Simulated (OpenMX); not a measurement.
Crystal: YHSe.

```
Y Se H
1.0
     3.84093    0.00000    0.00000
    -1.92047    3.32634    0.00000
     0.00000    0.00000    3.91555
Y Se H
1 1 1
Direct
  0.00000 0.00000 0.00000
  0.66667 0.33333 0.50000
  0.33333 0.66667 0.00000
```

The cell comes from a database or a generator and needn't be the stable form of this composition.

```yaml
Program: OpenMX 3.8.5
Task: single point
Functional: PBE
Potentials_or_basis: OpenMX 2013 PBE set, Y8.0-s3p2d2, Se7.0-s3p2d2, H6.0-s2p1, grid cutoff 400 Ry
k_mesh: 9 × 9 × 7
Occupations: fermi-dirac, width 0.05 eV
Spin: no spin polarisation
```

On this cell: pressure 0.6 GPa; largest force under 0.003 eV/Å; band gap on the k mesh 1.55 eV, indirect (least direct gap 1.75 eV).

The same run follows on a disturbed copy (atoms moved at random, drawn with an rms of 0.05 Å):

```
CELL_PARAMETERS angstrom
3.84093 0.00000 0.00000
-1.92047 3.32634 0.00000
0.00000 0.00000 3.91555
ATOMIC_POSITIONS crystal
Y 0.00076 0.98959 0.01589
Se 0.66298 0.32891 0.49321
H 0.33237 0.66637 0.98697
```

Q: What changes?

A: The energy moves by +10.9 meV/atom; pressure 1.0 GPa; largest force 0.652 eV/Å; band gap on the k mesh 1.57 eV, indirect (least direct gap 1.78 eV).

Forces on the atoms (eV/Å):
```
Y   -0.216  0.195 -0.584
Se   0.131 -0.080  0.487
H    0.087 -0.114  0.096
```

Caveats: an odd mesh through Γ misses points on the zone boundary, where band edges often lie; the basis of atomic orbitals isn't converged, which shifts pressures, moduli and gaps.

Run times: of two timed runs behind this (PBE single point; inputs of 3 atoms), the shorter needed 1.9 min of wall time and the longer 2 min, on one thread of Arm Neoverse V1. Launch command: `openmx YHSe.dat -nt 1 > YHSe.std`. The hosts were shared, so the times are rough.
